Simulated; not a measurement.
This AlO2 structure is the end of a relaxation. The cell was found from a structure generator's guess, not taken from experiment.

All numbers below come from DFT PBE, scalar-relativistic, plane waves, PAW. Cutoff 420 eV, Γ-centred mesh, Gaussian smearing, collinear spin.

```xyz
3
Lattice="3.5458 0.0000 0.0000 0.0000 1.7460 2.5566 0.0000 -1.7460 2.5566" Properties=species:S:1:pos:R:3 pbc="T T T"
Al    0.0000    0.0000    0.0010
O     0.0000    0.0000    3.2716
O     1.7729    0.0000    0.4202
```

Formation energies are uncorrected and refer to the elements' standard structures at the same level (O₂ as a molecule).

**Question.** Find its symmetry and describe it.

**Answer.** Amm2 (No. 38). Conventional cell: a = 3.546 Å, b = 3.492 Å, c = 5.113 Å. Al has 5 O at 1.82–1.89 Å; O on its first site has 3 Al at 1.84–1.89 Å; O on its second site has 2 Al at 1.82 Å.

**Question.** How far does it lie from the elements in energy?

**Answer.** −2.00 eV/atom.

**Question.** Is it a metal?

**Answer.** Yes, bands cross the Fermi level on the 14×16×16 mesh.

**Question.** Which magnetic moments does it keep?

**Answer.** 0.33 μB per atom net, the space between the atoms included; by site: O 0.3, 0.6 μB.

The last run used collinear spin, a 14×16×16 mesh (in the run's order of axes) for its 3-atom cell and Gaussian smearing of 0.10 eV. The magnetic state reached may not be the lowest. A later test with randomly moved atoms came back to the same energy, though modes that don't fit the test's cell weren't probed. Another cell of AlO2 relaxed alike, in Pnma (a cell as deposited in COD), lies 125 meV/atom lower, so this cell isn't the stable form at this level.

Wall times, where recorded: PBE single point (3 runs, 3 to 6 atoms), 5.1 to 27 s each; PBE cell relaxation (3 runs, 3 to 12 atoms), 1.7 to 7.1 min each. They ran on one thread of Intel Xeon Platinum 8375C (Ice Lake). Launch command: `dft run input.yaml --threads 1 --pin off --max-ram 2560MiB --backend cpu --events-out ev --progress --plain --runs-dir out`. Each time covers all that its run computed. The hosts were shared, so the times are rough. The program was a development build.
